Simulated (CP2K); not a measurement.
# ScF3 (Pm-3m) in CP2K: a series of runs, part 3 of 3

CP2K 2026.2. The steps go on from the part before.

## Step 5: Band structure, r2SCAN

scf3_bands.inp

```
&GLOBAL
  PROJECT scf3_bands
  RUN_TYPE ENERGY_FORCE
  PRINT_LEVEL LOW
&END GLOBAL
&FORCE_EVAL
  METHOD QS
  STRESS_TENSOR ANALYTICAL
  &DFT
    BASIS_SET_FILE_NAME BASIS_MOLOPT_UZH
    POTENTIAL_FILE_NAME POTENTIAL_UZH
    &MGRID
      CUTOFF 1100
      REL_CUTOFF 60
      NGRIDS 4
    &END MGRID
    &QS
      METHOD GPW
      EPS_DEFAULT 1.0E-9
    &END QS
    &KPOINTS
      SCHEME MONKHORST-PACK 7 7 7
      GAMMA_CENTERED T
      SYMMETRY T
      SYMMETRY_BACKEND SPGLIB
    &END KPOINTS
    &SCF
      SCF_GUESS ATOMIC
      EPS_SCF 1.0E-6
      MAX_SCF 100
      ADDED_MOS 17
      CHOLESKY OFF
      EPS_EIGVAL 1.0E-7
      &DIAGONALIZATION ON
        ALGORITHM STANDARD
      &END DIAGONALIZATION
      &MIXING ON
        METHOD BROYDEN_MIXING
        ALPHA 0.4
        BETA 1.5
        NBUFFER 8
      &END MIXING
      &SMEAR ON
        METHOD FERMI_DIRAC
        ELECTRONIC_TEMPERATURE [K] 580.226
      &END SMEAR
    &END SCF
    &XC
      &XC_FUNCTIONAL
        &MGGA_X_R2SCAN
        &END MGGA_X_R2SCAN
        &MGGA_C_R2SCAN
        &END MGGA_C_R2SCAN
      &END XC_FUNCTIONAL
    &END XC
    &PRINT
      &KPOINTS ON
      &END KPOINTS
      &MULLIKEN ON
      &END MULLIKEN
      &MO ON
        ENERGIES T
        OCCUPATION_NUMBERS T
        &EACH
          QS_SCF 0
        &END EACH
        ADD_LAST NUMERIC
      &END MO
      &BAND_STRUCTURE
        FILE_NAME bands.bs
        ADDED_MOS 4
        &KPOINT_SET
          UNITS B_VECTOR
          NPOINTS 8
          SPECIAL_POINT GAMMA 0.00000000 0.00000000 0.00000000
          SPECIAL_POINT X 0.00000000 0.50000000 0.00000000
          SPECIAL_POINT M 0.50000000 0.50000000 0.00000000
          SPECIAL_POINT GAMMA 0.00000000 0.00000000 0.00000000
          SPECIAL_POINT R 0.50000000 0.50000000 0.50000000
          SPECIAL_POINT X 0.00000000 0.50000000 0.00000000
        &END KPOINT_SET
        &KPOINT_SET
          UNITS B_VECTOR
          NPOINTS 8
          SPECIAL_POINT M 0.50000000 0.50000000 0.00000000
          SPECIAL_POINT R 0.50000000 0.50000000 0.50000000
        &END KPOINT_SET
      &END BAND_STRUCTURE
    &END PRINT
  &END DFT
  &SUBSYS
    &CELL
      A 4.0124500000 0.0000000000 0.0000000000
      B 0.0000000000 4.0124500000 0.0000000000
      C 0.0000000000 0.0000000000 4.0124500000
      PERIODIC XYZ
    &END CELL
    &COORD
      SCALED
      Sc  0.0000000000 0.0000000000 0.0000000000
      F   0.0000000000 0.0000000000 0.5000000000
      F   0.0000000000 0.5000000000 0.0000000000
      F   0.5000000000 0.0000000000 0.0000000000
    &END COORD
    &KIND Sc
      BASIS_SET TZVP-MOLOPT-SCAN-GTH-q11
      POTENTIAL GTH-SCAN-q11
    &END KIND
    &KIND F
      BASIS_SET TZVP-MOLOPT-SCAN-GTH-q7
      POTENTIAL GTH-SCAN-q7
    &END KIND
    &PRINT
      &ATOMIC_COORDINATES ON
      &END ATOMIC_COORDINATES
      &CELL ON
      &END CELL
      &SYMMETRY ON
      &END SYMMETRY
    &END PRINT
  &END SUBSYS
  &PRINT
    &FORCES ON
    &END FORCES
    &STRESS_TENSOR ON
    &END STRESS_TENSOR
  &END PRINT
&END FORCE_EVAL
```

Potentials or basis: POTENTIAL_UZH Sc GTH-SCAN-q11, F GTH-SCAN-q7; TZVP-MOLOPT-SCAN-GTH basis.

The run is started by

```bash
$ OMP_NUM_THREADS=2 cp2k.psmp -i scf3_bands.inp -o scf3_bands.out
```

Results (log left out):

```
Free energy             : -3254.8051 eV
Pressure                : 1.2 GPa
Band gap on the k mesh  : 6.93 eV, indirect (least direct gap 7.46 eV)
Band gap along the path : 6.90 eV, indirect (least direct gap 7.46 eV)
Mulliken charges        : Sc +1.77; F -0.59 e
```

Levels at the corners of the path, in eV from the valence-band top:
| point | band 14 | band 15 | band 16 | band 17 | band 18 | band 19 |
| --- | --- | --- | --- | --- | --- | --- |
| Γ | -0.56 | -0.56 | -0.56 | 6.90 | 6.90 | 6.90 |
| X | -0.71 | -0.56 | -0.56 | 6.94 | 7.78 | 7.78 |
| M | -0.95 | -0.95 | 0.00 | 7.81 | 7.81 | 8.44 |
| Γ | -0.56 | -0.56 | -0.56 | 6.90 | 6.90 | 6.90 |
| R | 0.00 | 0.00 | 0.00 | 8.48 | 8.48 | 8.48 |
| X | -0.71 | -0.56 | -0.56 | 6.94 | 7.78 | 7.78 |
| M | -0.95 | -0.95 | 0.00 | 7.81 | 7.81 | 8.44 |
| R | 0.00 | 0.00 | 0.00 | 8.48 | 8.48 | 8.48 |

Caveat: Mulliken charges move with the basis; the basis of atomic orbitals isn't converged, which shifts pressures, moduli and gaps. r2SCAN opens gaps a little over a GGA but as a rule still falls short of measured ones.

## Step 6: Band structure, TB-mBJ

Edit scf3_bands.inp of step 5 so:

```diff
@@ -2,3 +2,3 @@
   PROJECT scf3_bands
-  RUN_TYPE ENERGY_FORCE
+  RUN_TYPE ENERGY
   PRINT_LEVEL LOW
@@ -7,3 +7,2 @@
   METHOD QS
-  STRESS_TENSOR ANALYTICAL
   &DFT
@@ -14,3 +13,3 @@
       REL_CUTOFF 60
-      NGRIDS 4
+      NGRIDS 5
     &END MGRID
@@ -44,3 +43,3 @@
         METHOD FERMI_DIRAC
-        ELECTRONIC_TEMPERATURE [K] 580.226
+        ELECTRONIC_TEMPERATURE [K] 116.045
       &END SMEAR
@@ -49,6 +48,6 @@
       &XC_FUNCTIONAL
-        &MGGA_X_R2SCAN
-        &END MGGA_X_R2SCAN
-        &MGGA_C_R2SCAN
-        &END MGGA_C_R2SCAN
+        &MGGA_X_TB09
+        &END MGGA_X_TB09
+        &LDA_C_PW
+        &END LDA_C_PW
       &END XC_FUNCTIONAL
@@ -73,3 +72,3 @@
           UNITS B_VECTOR
-          NPOINTS 8
+          NPOINTS 6
           SPECIAL_POINT GAMMA 0.00000000 0.00000000 0.00000000
@@ -83,3 +82,3 @@
           UNITS B_VECTOR
-          NPOINTS 8
+          NPOINTS 6
           SPECIAL_POINT M 0.50000000 0.50000000 0.00000000
@@ -98,15 +97,14 @@
     &COORD
-      SCALED
       Sc  0.0000000000 0.0000000000 0.0000000000
-      F   0.0000000000 0.0000000000 0.5000000000
-      F   0.0000000000 0.5000000000 0.0000000000
-      F   0.5000000000 0.0000000000 0.0000000000
+      F   0.0000000000 0.0000000000 2.0062250000
+      F   0.0000000000 2.0062250000 0.0000000000
+      F   2.0062250000 0.0000000000 0.0000000000
     &END COORD
     &KIND Sc
-      BASIS_SET TZVP-MOLOPT-SCAN-GTH-q11
-      POTENTIAL GTH-SCAN-q11
+      BASIS_SET TZVP-MOLOPT-PBE-GTH-q11
+      POTENTIAL GTH-PBE-q11
     &END KIND
     &KIND F
-      BASIS_SET TZVP-MOLOPT-SCAN-GTH-q7
-      POTENTIAL GTH-SCAN-q7
+      BASIS_SET TZVP-MOLOPT-PBE-GTH-q7
+      POTENTIAL GTH-PBE-q7
     &END KIND
@@ -117,4 +115,2 @@
       &END CELL
-      &SYMMETRY ON
-      &END SYMMETRY
     &END PRINT
@@ -124,4 +120,2 @@
     &END FORCES
-    &STRESS_TENSOR ON
-    &END STRESS_TENSOR
   &END PRINT
```

Potentials or basis: POTENTIAL_UZH Sc GTH-PBE-q11, F GTH-PBE-q7; TZVP-MOLOPT-PBE-GTH basis.

The run is started by

```bash
$ OMP_NUM_THREADS=2 cp2k.psmp -i scf3_bands.inp -o scf3_bands.out
```

The run converged. Its results:

| Item | Value |
| --- | --- |
| Band gap on the k mesh | 6.46 eV, indirect (least direct gap 6.96 eV) |
| Band gap along the path | 6.43 eV, indirect (least direct gap 6.96 eV) |
| Mulliken charges | Sc +2.16; F -0.72 e |

Levels at the corners of the path, in eV from the valence-band top:
```tsv
point	band 14	band 15	band 16	band 17	band 18	band 19
Γ	-0.53	-0.53	-0.53	6.43	6.43	6.43
X	-0.69	-0.54	-0.54	6.46	7.33	7.33
M	-0.92	-0.92	0.00	7.36	7.36	8.02
Γ	-0.53	-0.53	-0.53	6.43	6.43	6.43
R	0.00	0.00	0.00	8.04	8.04	8.04
X	-0.69	-0.54	-0.54	6.46	7.33	7.33
M	-0.92	-0.92	0.00	7.36	7.36	8.02
R	0.00	0.00	0.00	8.04	8.04	8.04
```

Caveat: Mulliken charges move with the basis; this is a model potential without an energy functional, so only levels have meaning; the potentials were made for another functional, which shifts forces and pressure; the basis of atomic orbitals isn't converged, which shifts pressures, moduli and gaps.

## Step 7: The runs side by side

```csv
level,potentials or basis,smearing,EPS_DEFAULT,NGRIDS,points a segment of the path (NPOINTS),bands added on the path,CUTOFF of the grids,gap on the mesh (eV),pressure (GPa)
PBE,"POTENTIAL_UZH Sc GTH-PBE-q11, F GTH-PBE-q7; TZVP-MOLOPT-PBE-GTH basis",fermi-dirac 0.05 eV,1.0E-10,4,6,6,750 Ry,6.23,3.7
LDA,"GTH_POTENTIALS Sc GTH-PADE-q11, F GTH-PADE-q7; TZVP-MOLOPT-PBE-GTH basis",fermi-dirac 0.05 eV,1.0E-10,5,10,6,750 Ry,6.16,-2.9
PBEsol,"POTENTIAL_UZH Sc GTH-PBE-q11, F GTH-PBE-q7; TZVP-MOLOPT-PBE-GTH basis",fermi-dirac 0.05 eV,1.0E-9,4,6,6,750 Ry,6.21,0.8
r2SCAN,"POTENTIAL_UZH Sc GTH-SCAN-q11, F GTH-SCAN-q7; TZVP-MOLOPT-SCAN-GTH basis",fermi-dirac 0.05 eV,1.0E-9,4,8,4,1100 Ry,6.93,1.2
TB-mBJ,"POTENTIAL_UZH Sc GTH-PBE-q11, F GTH-PBE-q7; TZVP-MOLOPT-PBE-GTH basis",fermi-dirac 0.01 eV,1.0E-9,5,6,4,1100 Ry,6.46,-
```

Alike in all rows: task band structure; no spin polarisation; cell as given; k mesh 7 × 7 × 7.

Caveats: the basis of atomic orbitals isn't converged, which shifts pressures, moduli and gaps; the potentials were made for another functional, which shifts forces and pressure (some runs); this is a model potential without an energy functional, so only levels have meaning (some runs).

Total energies depend on the potentials used, so only differences within one code and one set of settings carry meaning.
